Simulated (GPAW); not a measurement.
# AlP (F-43m) in GPAW: settings compared

The runs below take AlP through relaxation of cell and atoms, single point, electron localisation function, with PBEsol+D3(BJ), PBEsol, LDA.

Everything below comes from runs of GPAW 26.7.0. Logs are shortened: lines on timing, memory, paths and dates and some standing lists are left out, and cuts for length are marked. The log counts tension as positive stress, the text compression.

**What was measured.**

A printed reference work, data compilation reports, for a bulk crystal of AlP at 4.2 K: band gap 2.505 eV (indirect).

The results are compared with them further down.

### 1 Starting point

It takes space group F-43m (No. 216, cubic). Conventional cell: a = 5.451 Å, b = 5.451 Å, c = 5.451 Å, α = 90.00°, β = 90.00°, γ = 90.00°. Around P (site symmetry -43m) lie 4 Al at 2.36 Å. Al (site symmetry -43m) has 4 P at 2.36 Å as nearest neighbours.

### 2 Relaxation of cell and atoms, PBEsol+D3(BJ), collinear spin, ferromagnetic start, target pressure 5 GPa, at which the enthalpy is minimised

The input, run.py:

```python
from ase.calculators.mixing import SumCalculator
from ase.filters import FrechetCellFilter
from ase.io import read, write
from ase.optimize import BFGS
from ase.units import GPa
from dftd3.ase import DFTD3
from gpaw import GPAW, PW, setup_paths

setup_paths.insert(0, '.')

atoms = read('AlP.xyz')
atoms.set_initial_magnetic_moments([0.5, 0.0])

calc = GPAW(mode=PW(600),
            xc='PBEsol',
            kpts={'size': (8, 8, 8), 'gamma': True},
            occupations={'name': 'fermi-dirac', 'width': 0.05},
            nbands=11,
            convergence={'density': 1e-05, 'forces': 0.0001},
            maxiter=150,
            txt='gpaw.txt')
atoms.calc = SumCalculator([calc, DFTD3(method='pbesol', damping='d3bj')])
opt = BFGS(FrechetCellFilter(atoms, scalar_pressure=5 * GPa), trajectory='relax.traj', logfile='-')
done = opt.run(fmax=0.05, steps=40)
calc.write('gs.gpw')
write('result.traj', atoms)
print('Converged:', done)
print('Cell:', atoms.cell.cellpar().round(4))
print('Volume:', round(atoms.get_volume(), 4))
print(atoms.get_scaled_positions().round(5))
```

The input, AlP.xyz:

```xyz
2
Lattice="0.0000000000 2.7255000000 2.7255000000 2.7255000000 0.0000000000 2.7255000000 2.7255000000 2.7255000000 0.0000000000" Properties=species:S:1:pos:R:3 pbc="T T T"
P      4.0882500000      4.0882500000      4.0882500000
Al     0.0000000000      0.0000000000      0.0000000000
```

Potentials or basis: PAW data sets generated in the run's folder for this functional, pw.

On the command line:

```sh
$ gpaw-setup -f PBEsol Al P
$ OMP_NUM_THREADS=1 python run.py
```

gpaw.txt:

```text
__  _  _
 | _ |_)|_||  |
 |__||  | ||/\| - 26.7.0

Input parameters:
  mode=PW(ecut=600.0),
  convergence={'density': 1e-05, 'forces': 0.0001},
  kpts=MonkhorstPack(size=(8, 8, 8), gamma=True),
  maxiter=150,
  nbands=11,
  occupations=Occupations(name='fermi-dirac', width=0.05),
  xc=XC(name='PBEsol')

Diagonalizing LCAO Hamiltonian
Converting LCAO to pw mode

                    P

       Al

Atoms  # Å, Bohr magnetons
|   | symbol |        x |        y |        z |    initial magnetic moments |
|---|--------|----------|----------|----------|-----------------------------|
| 0 |      P | 4.088250 | 4.088250 | 4.088250 | ( 0.0000,  0.0000,  0.5000) |
| 1 |     Al | 0.000000 | 0.000000 | 0.000000 | ( 0.0000,  0.0000,  0.0000) |

Unit cell  # Å
| periodic |        x |        y |        z |  lengths |    angles |
|----------|----------|----------|----------|----------|-----------|
|      yes | 0.000000 | 2.725500 | 2.725500 | 3.854439 | 60.000000 |
|      yes | 2.725500 | 0.000000 | 2.725500 | 3.854439 | 60.000000 |
|      yes | 2.725500 | 2.725500 | 0.000000 | 3.854439 | 60.000000 |

Number of symmetries: 24
Symmetry operations  # r_c * U_cc + t_c -> r_c
|    | kind |            matrix            |
|----|------|------------------------------|
|  0 |  E   |  1, 0, 0,  0, 1, 0,  0, 0, 1 |
|  1 |  σ   |  1, 0, 0,  0, 0, 1,  0, 1, 0 |
|  2 |  σ   |  1, 0,-1,  0, 1,-1,  0, 0,-1 |
|  3 |  C3  |  1, 0,-1,  0, 0,-1,  0, 1,-1 |
|  4 |  C3  |  1,-1, 0,  0,-1, 1,  0,-1, 0 |
|  5 |  σ   |  1,-1, 0,  0,-1, 0,  0,-1, 1 |
|  6 |  σ   |  0, 1, 0,  1, 0, 0,  0, 0, 1 |
|  7 |  C3  |  0, 1, 0,  0, 0, 1,  1, 0, 0 |
|  8 |  C2  |  0, 1,-1,  1, 0,-1,  0, 0,-1 |
|  9 |  S4  |  0, 1,-1,  0, 0,-1,  1, 0,-1 |
| 10 |  C3  |  0, 0, 1,  1, 0, 0,  0, 1, 0 |
| 11 |  σ   |  0, 0, 1,  0, 1, 0,  1, 0, 0 |
| 12 |  S4  |  0, 0,-1,  1, 0,-1,  0, 1,-1 |
| 13 |  C3  |  0, 0,-1,  0, 1,-1,  1, 0,-1 |
[... 143 lines left out ...]
SCF iterations
|iter     | |      energy | eigst |  dens |force |  magmom |
|---------|-|-------------|-------|-------|------|---------|
|iter:   1| |  -11.187993 | -0.22 |       |      |  +0.5015|
|iter:   2| |  -11.144902 | -2.35 | -0.65 |      |  +0.4764|
|iter:   3| |  -10.959273 | -1.79 | -0.68 |      |  +0.1317|
|iter:   4| |  -10.961229 | -3.33 | -1.34 |      |  +0.0378|
|iter:   5| |  -10.961656c| -4.47 | -1.90 |      |  +0.0052|
|iter:   6| |  -10.961725c| -5.66 | -2.48 |      |  -0.0003|
|iter:   7| |  -10.961730c| -6.86 | -3.12 |      |  -0.0001|
|iter:   8| |  -10.961732c| -7.21 | -3.46 |      |  -0.0000|
|iter:   9| |  -10.961732c| -7.48c| -4.13 |      |  +0.0000|
|iter:  10| |  -10.961732c| -8.29c| -5.16c|      |  +0.0000|
|iter:  11| |  -10.961732c| -9.07c| -5.93c|-16.37c|  -0.0000|

Converged in 11 steps
Energy contributions relative to reference atoms: (reference = -15877.019470)

Energy contributions:
  Kinetic:          15.156652
  Coulomb:         -13.372535
  Zero:             -0.020581
  External:          0.000000
  Xc:              -12.725266
  Entropy:          -0.000000
  Spinorbit:         0.000000
  ----------------------------
  Free energy:     -10.961732
  Extrapolated:    -10.961732
[... 14 lines left out ...]
|------------|---------------|-----------|---------------|-----------|
|          0 |        -7.313 |     1.000 |        -7.313 |     1.000 |
|          1 |         4.245 |     1.000 |         4.245 |     1.000 |
|          2 |         4.245 |     1.000 |         4.245 |     1.000 |
|          3 |         4.245 |     1.000 |         4.245 |     1.000 |
|          4 |         7.481 |     0.000 |         7.481 |     0.000 |
|          5 |         8.752 |     0.000 |         8.752 |     0.000 |
|          6 |         8.752 |     0.000 |         8.752 |     0.000 |
|          7 |         8.752 |     0.000 |         8.752 |     0.000 |
|          8 |        13.017 |     0.000 |        13.017 |     0.000 |
|          9 |        13.017 |     0.000 |        13.017 |     0.000 |
|         10 |        14.399 |     0.000 |        14.399 |     0.000 |

Gap: 1.428 eV
Transition (v -> c):
  (s=1, k=0, n=3, [0.00, 0.00, 0.00]) -> (s=1, k=24, n=4, [0.50, 0.50, 0.00])
Direct/indirect transitions are different
Direct gap: 3.236 eV
Transition at: (s=1, k=0, n=3, [0.00, 0.00, 0.00])

Stress tensor  # eV/Ang^3
|         x |         y |         z |
|-----------|-----------|-----------|
| -0.007170 | -0.000000 |  0.000000 |
| -0.000000 | -0.007170 | -0.000000 |
|  0.000000 | -0.000000 | -0.007170 |

Forces  # eV/Ang
|       x |       y |        z |
|---------|---------|----------|
| 0.00000 | 0.00000 | -0.00000 |  # P    0
| 0.00000 | 0.00000 |  0.00000 |  # Al   1

Interpolating wave functions to new cell

                    P

       Al

Atoms  # Å, Bohr magnetons
|   | symbol |        x |         y |        z |    initial magnetic moments |
|---|--------|----------|-----------|----------|-----------------------------|
| 0 |      P | 4.066335 |  4.066335 | 4.066335 | ( 0.0000,  0.0000,  0.0000) |
| 1 |     Al | 0.000000 | -0.000000 | 0.000000 | ( 0.0000,  0.0000, -0.0000) |

Unit cell  # Å
| periodic |        x |        y |         z |  lengths |    angles |
|----------|----------|----------|-----------|----------|-----------|
|      yes | 0.000000 | 2.710890 |  2.710890 | 3.833778 | 60.000000 |
|      yes | 2.710890 | 0.000000 |  2.710890 | 3.833778 | 60.000000 |
|      yes | 2.710890 | 2.710890 | -0.000000 | 3.833778 | 60.000000 |

Number of symmetries: 24
Symmetry operations  # r_c * U_cc + t_c -> r_c
|    | kind |            matrix            |
|----|------|------------------------------|
|  0 |  E   |  1, 0, 0,  0, 1, 0,  0, 0, 1 |
|  1 |  σ   |  1, 0, 0,  0, 0, 1,  0, 1, 0 |
|  2 |  σ   |  1, 0,-1,  0, 1,-1,  0, 0,-1 |
|  3 |  C3  |  1, 0,-1,  0, 0,-1,  0, 1,-1 |
|  4 |  C3  |  1,-1, 0,  0,-1, 1,  0,-1, 0 |
|  5 |  σ   |  1,-1, 0,  0,-1, 0,  0,-1, 1 |
|  6 |  σ   |  0, 1, 0,  1, 0, 0,  0, 0, 1 |
|  7 |  C3  |  0, 1, 0,  0, 0, 1,  1, 0, 0 |
|  8 |  C2  |  0, 1,-1,  1, 0,-1,  0, 0,-1 |
|  9 |  S4  |  0, 1,-1,  0, 0,-1,  1, 0,-1 |
| 10 |  C3  |  0, 0, 1,  1, 0, 0,  0, 1, 0 |
| 11 |  σ   |  0, 0, 1,  0, 1, 0,  1, 0, 0 |
| 12 |  S4  |  0, 0,-1,  1, 0,-1,  0, 1,-1 |
| 13 |  C3  |  0, 0,-1,  0, 1,-1,  1, 0,-1 |
[... 143 lines left out ...]
SCF iterations
|iter     | |      energy | eigst |  dens |force |  magmom |
|---------|-|-------------|-------|-------|------|---------|
|iter:   1| |  -10.957358 | -2.52 |       |      |  -0.0000|
|iter:   2| |  -10.956810 | -5.10 | -1.96 |      |  -0.0000|
|iter:   3| |  -10.954082c| -3.76 | -2.00 |      |  -0.0000|
|iter:   4| |  -10.953997c| -5.34 | -2.71 |      |  -0.0000|
|iter:   5| |  -10.953986c| -6.09 | -3.14 |      |  -0.0000|
|iter:   6| |  -10.953986c| -7.12 | -3.73 |      |  +0.0000|
|iter:   7| |  -10.953986c| -8.35c| -4.94 |      |  +0.0000|
|iter:   8| |  -10.953986c| -9.24c| -5.37c|      |  -0.0000|
|iter:   9| |  -10.953986c|-10.33c| -6.49c|-15.90c|  -0.0000|

Converged in 9 steps
Energy contributions relative to reference atoms: (reference = -15877.019470)

Energy contributions:
  Kinetic:          16.701845
  Coulomb:         -14.607536
  Zero:             -0.021535
  External:          0.000000
  Xc:              -13.026760
  Entropy:          -0.000000
  Spinorbit:         0.000000
  ----------------------------
  Free energy:     -10.953986
  Extrapolated:    -10.953986
[... 14 lines left out ...]
|------------|---------------|-----------|---------------|-----------|
|          0 |        -7.263 |     1.000 |        -7.263 |     1.000 |
|          1 |         4.389 |     1.000 |         4.389 |     1.000 |
|          2 |         4.389 |     1.000 |         4.389 |     1.000 |
|          3 |         4.389 |     1.000 |         4.389 |     1.000 |
|          4 |         7.762 |     0.000 |         7.762 |     0.000 |
|          5 |         8.918 |     0.000 |         8.918 |     0.000 |
|          6 |         8.918 |     0.000 |         8.918 |     0.000 |
|          7 |         8.918 |     0.000 |         8.918 |     0.000 |
|          8 |        13.180 |     0.000 |        13.180 |     0.000 |
|          9 |        13.180 |     0.000 |        13.180 |     0.000 |
|         10 |        14.659 |     0.000 |        14.659 |     0.000 |

Gap: 1.395 eV
Transition (v -> c):
  (s=0, k=0, n=3, [0.00, 0.00, 0.00]) -> (s=0, k=24, n=4, [0.50, 0.50, 0.00])
Direct/indirect transitions are different
Direct gap: 3.372 eV
Transition at: (s=0->1, k=0, n=3, [0.00, 0.00, 0.00])

Stress tensor  # eV/Ang^3
|         x |         y |         z |
|-----------|-----------|-----------|
| -0.016704 | -0.000000 | -0.000000 |
| -0.000000 | -0.016704 | -0.000000 |
| -0.000000 | -0.000000 | -0.016704 |

Forces  # eV/Ang
|        x |       y |        z |
|----------|---------|----------|
| -0.00000 | 0.00000 |  0.00000 |  # P    0
|  0.00000 | 0.00000 | -0.00000 |  # Al   1

Interpolating wave functions to new cell

                    P

       Al

Atoms  # Å, Bohr magnetons
|   | symbol |         x |        y |         z |    initial magnetic moments |
|---|--------|-----------|----------|-----------|-----------------------------|
| 0 |      P |  4.003631 | 4.003631 |  4.003631 | ( 0.0000,  0.0000, -0.0000) |
| 1 |     Al | -0.000000 | 0.000000 | -0.000000 | ( 0.0000,  0.0000,  0.0000) |

Unit cell  # Å
| periodic |         x |         y |         z |  lengths |    angles |
|----------|-----------|-----------|-----------|----------|-----------|
|      yes | -0.000000 |  2.669087 |  2.669087 | 3.774659 | 60.000000 |
|      yes |  2.669087 | -0.000000 |  2.669087 | 3.774659 | 60.000000 |
|      yes |  2.669087 |  2.669087 | -0.000000 | 3.774659 | 60.000000 |

Number of symmetries: 24
Symmetry operations  # r_c * U_cc + t_c -> r_c
|    | kind |            matrix            |
|----|------|------------------------------|
|  0 |  E   |  1, 0, 0,  0, 1, 0,  0, 0, 1 |
|  1 |  σ   |  1, 0, 0,  0, 0, 1,  0, 1, 0 |
|  2 |  σ   |  1, 0,-1,  0, 1,-1,  0, 0,-1 |
|  3 |  C3  |  1, 0,-1,  0, 0,-1,  0, 1,-1 |
|  4 |  C3  |  1,-1, 0,  0,-1, 1,  0,-1, 0 |
|  5 |  σ   |  1,-1, 0,  0,-1, 0,  0,-1, 1 |
|  6 |  σ   |  0, 1, 0,  1, 0, 0,  0, 0, 1 |
|  7 |  C3  |  0, 1, 0,  0, 0, 1,  1, 0, 0 |
|  8 |  C2  |  0, 1,-1,  1, 0,-1,  0, 0,-1 |
|  9 |  S4  |  0, 1,-1,  0, 0,-1,  1, 0,-1 |
| 10 |  C3  |  0, 0, 1,  1, 0, 0,  0, 1, 0 |
| 11 |  σ   |  0, 0, 1,  0, 1, 0,  1, 0, 0 |
| 12 |  S4  |  0, 0,-1,  1, 0,-1,  0, 1,-1 |
| 13 |  C3  |  0, 0,-1,  0, 1,-1,  1, 0,-1 |
[... 143 lines left out ...]
SCF iterations
|iter     | |      energy | eigst |  dens |force |  magmom |
|---------|-|-------------|-------|-------|------|---------|
|iter:   1| |  -10.924123 | -1.61 |       |      |  -0.0000|
|iter:   2| |  -10.919670 | -4.22 | -1.50 |      |  -0.0000|
|iter:   3| |  -10.897020 | -2.85 | -1.54 |      |  -0.0000|
|iter:   4| |  -10.896329 | -4.44 | -2.26 |      |  -0.0000|
|iter:   5| |  -10.896238c| -5.20 | -2.69 |      |  +0.0000|
|iter:   6| |  -10.896239c| -6.25 | -3.28 |      |  +0.0000|
|iter:   7| |  -10.896239c| -7.61c| -4.51 |      |  +0.0000|
|iter:   8| |  -10.896239c| -8.46c| -4.94 |      |  +0.0000|
|iter:   9| |  -10.896239c| -9.66c| -6.06c|      |  +0.0000|
|iter:  10| |  -10.896239c|-10.41c| -6.58c|-16.08c|  +0.0000|

Converged in 10 steps
Energy contributions relative to reference atoms: (reference = -15877.019470)

Energy contributions:
  Kinetic:          21.423005
  Coulomb:         -18.371233
  Zero:             -0.024520
  External:          0.000000
  Xc:              -13.923491
  Entropy:          -0.000000
  Spinorbit:         0.000000
  ----------------------------
  Free energy:     -10.896239
  Extrapolated:    -10.896239
[... 14 lines left out ...]
|------------|---------------|-----------|---------------|-----------|
|          0 |        -7.116 |     1.000 |        -7.116 |     1.000 |
|          1 |         4.819 |     1.000 |         4.819 |     1.000 |
|          2 |         4.819 |     1.000 |         4.819 |     1.000 |
|          3 |         4.819 |     1.000 |         4.819 |     1.000 |
|          4 |         8.592 |     0.000 |         8.592 |     0.000 |
|          5 |         9.410 |     0.000 |         9.410 |     0.000 |
|          6 |         9.410 |     0.000 |         9.410 |     0.000 |
|          7 |         9.410 |     0.000 |         9.410 |     0.000 |
|          8 |        13.659 |     0.000 |        13.659 |     0.000 |
|          9 |        13.659 |     0.000 |        13.659 |     0.000 |
|         10 |        15.434 |     0.000 |        15.434 |     0.000 |

Gap: 1.296 eV
Transition (v -> c):
  (s=0, k=0, n=3, [0.00, 0.00, 0.00]) -> (s=0, k=24, n=4, [0.50, 0.50, 0.00])
Direct/indirect transitions are different
Direct gap: 3.566 eV
Transition at: (s=0, k=24, n=3, [0.50, 0.50, 0.00])

Stress tensor  # eV/Ang^3
|         x |         y |         z |
|-----------|-----------|-----------|
| -0.047928 | -0.000000 | -0.000000 |
| -0.000000 | -0.047928 | -0.000000 |
| -0.000000 | -0.000000 | -0.047928 |

Forces  # eV/Ang
|       x |       y |       z |
|---------|---------|---------|
| 0.00000 | 0.00000 | 0.00000 |  # P    0
| 0.00000 | 0.00000 | 0.00000 |  # Al   1

# Writing to gs.gpw (mode='')
```

It took 63 s on 1 thread of Arm Neoverse V1, shared host; peak memory 0.22 GiB.

What came out:

| Property | Result |
| --- | --- |
| Free energy | -11.4698 eV |
| Relaxed volume | 19.01 Å³/atom |
| Relaxed cell | a = 3.775 Å, b = 3.775 Å, c = 3.775 Å, α = 60.00°, β = 60.00°, γ = 60.00° |
| Space group after relaxing (to 0.05 Å) | F-43m (No. 216) |
| Energy change on relaxing (the enthalpy is what falls) | +15.5 meV/atom |
| Ionic steps | 3 |
| Pressure after relaxing | 5.3 GPa |
| Band gap on the k mesh | 1.30 eV, indirect (least direct gap 3.57 eV) |
| Net moment | 0.00 μB per cell |
| Dispersion energy per atom | -0.287 eV |

The path:
```
step  energy change (eV)  largest force (eV/Å)  pressure (GPa)  volume (Å³)
   1              0.0000                0.0000           -0.95        40.49
   2             -0.0009                0.0000            0.50        39.84
   3              0.0310                0.0000            5.29        38.03
```

Final structure:
```
P Al
1.0
     0.00000    2.66909    2.66909
     2.66909    0.00000    2.66909
     2.66909    2.66909    0.00000
P Al
1 1
Direct
  0.75000 0.75000 0.75000
  0.00000 0.00000 0.00000
```

Levels at points of the mesh, in eV from the valence-band top:
Spin up:
```
           k point  band 2  band 3  band 4  band 5  band 6  band 7
(0.00, 0.00, 0.00)    0.00    0.00    0.00    3.77    4.59    4.59
(0.50, 0.50, 0.00)   -5.58   -2.27   -2.27    1.30    2.33   11.57
(0.50, 0.50, 0.50)   -5.90   -0.81   -0.81    2.98    4.75    4.75
```
Spin down:
```
           k point  band 2  band 3  band 4  band 5  band 6  band 7
(0.00, 0.00, 0.00)    0.00    0.00    0.00    3.77    4.59    4.59
(0.50, 0.50, 0.00)   -5.58   -2.27   -2.27    1.30    2.33   11.57
(0.50, 0.50, 0.50)   -5.90   -0.81   -0.81    2.98    4.75    4.75
```

Caveat: each step starts from the last one's moments, so a moment once lost doesn't come back; the real-space grid changes only in steps as the cell moves.

### 3 Single point, PBEsol

The input, run.py:

```python
from ase import Atoms
from ase.dft.bandgap import bandgap
from ase.io import write
from ase.units import Bohr, GPa
from gpaw import GPAW, PW, setup_paths
from gpaw.elf import elf_from_dft_calculation

setup_paths.insert(0, '.')

atoms = Atoms(['P', 'Al'],
              cell=[[0.0, 2.7255, 2.7255],
                    [2.7255, 0.0, 2.7255],
                    [2.7255, 2.7255, 0.0]],
              scaled_positions=[[0.75, 0.75, 0.75],
                                [0.0, 0.0, 0.0]],
              pbc=True)

calc = GPAW(mode=PW(600),
            xc='PBEsol',
            kpts={'size': (8, 8, 8), 'gamma': True},
            occupations={'name': 'methfessel-paxton', 'order': 0, 'width': 0.1},
            nbands=11,
            convergence={'density': 1e-05, 'energy': 1e-05},
            maxiter=150,
            txt='gpaw.txt')
atoms.calc = calc
energy = atoms.get_potential_energy()
forces = atoms.get_forces()
stress = atoms.get_stress()
calc.write('gs.gpw')
write('result.traj', atoms)
print(f'Energy: {energy:.6f} eV')
print('Forces (eV/A):')
print(forces.round(4))
print('Stress (GPa):', (stress / GPa).round(3))
print('Fermi level:', round(calc.get_fermi_level(), 4), 'eV')
print(f'Gap: {bandgap(calc)[0]:.4f} eV, direct: {bandgap(calc, direct=True)[0]:.4f} eV')

# fields on the real-space grid
write('density.cube', atoms, data=calc.get_pseudo_density() * Bohr**3)
write('potential.cube', atoms, data=calc.get_electrostatic_potential())
write('elf.cube', atoms, data=elf_from_dft_calculation(calc).data)
```

Potentials or basis: PAW data sets generated in the run's folder for this functional, pw.

On the command line:

```sh
$ gpaw-setup -f PBEsol Al P
$ OMP_NUM_THREADS=1 python run.py
```

Wall time 13 s (1 thread of Arm Neoverse V1, shared host); peak memory 0.15 GiB.

Results (log left out):

| Property | Result |
| --- | --- |
| Free energy | -10.9617 eV |
| Pressure | 1.1 GPa |
| Band gap on the k mesh | 1.43 eV, indirect (least direct gap 3.24 eV) |

Levels at points of the mesh, in eV from the valence-band top:
| k point | band 2 | band 3 | band 4 | band 5 | band 6 | band 7 |
| --- | --- | --- | --- | --- | --- | --- |
| (0.00, 0.00, 0.00) | 0.00 | 0.00 | 0.00 | 3.24 | 4.51 | 4.51 |
| (0.50, 0.50, 0.00) | -5.36 | -2.14 | -2.14 | 1.43 | 2.36 | 11.03 |
| (0.50, 0.50, 0.50) | -5.61 | -0.77 | -0.77 | 2.75 | 4.74 | 4.74 |

### 4 Single point, LDA

run.py: that of step 3 with these lines changed.

```diff
@@ -4,6 +4,4 @@
 from ase.units import Bohr, GPa
-from gpaw import GPAW, PW, setup_paths
+from gpaw import GPAW, PW
 from gpaw.elf import elf_from_dft_calculation
-
-setup_paths.insert(0, '.')
 
@@ -18,5 +16,5 @@
 calc = GPAW(mode=PW(600),
-            xc='PBEsol',
+            xc='LDA',
             kpts={'size': (8, 8, 8), 'gamma': True},
-            occupations={'name': 'methfessel-paxton', 'order': 0, 'width': 0.1},
+            occupations={'name': 'methfessel-paxton', 'order': 0, 'width': 0.02},
             nbands=11,
```

Potentials or basis: the program's PAW data sets (release 1.2.1) made for this functional, pw.

On the command line:

```sh
$ OMP_NUM_THREADS=1 python run.py
```

Wall time 10 s (1 thread of Arm Neoverse V1, shared host); peak memory 0.14 GiB.

The run converged. Its results:

```
Free energy            : -11.3896 eV
Pressure               : -0.7 GPa
Band gap on the k mesh : 1.44 eV, indirect (least direct gap 3.16 eV)
```

Levels at points of the mesh, in eV from the valence-band top:
| k point | band 1 | band 2 | band 3 | band 4 | band 5 | band 6 | band 7 |
| --- | --- | --- | --- | --- | --- | --- | --- |
| (0.00, 0.00, 0.00) | -11.54 | 0.00 | 0.00 | 0.00 | 3.16 | 4.48 | 4.48 |
| (0.50, 0.50, 0.00) | -9.16 | -5.37 | -2.13 | -2.13 | 1.44 | 2.33 | 10.94 |
| (0.50, 0.50, 0.50) | -9.84 | -5.60 | -0.77 | -0.77 | 2.68 | 4.73 | 4.73 |

[end of part 1 of 2]
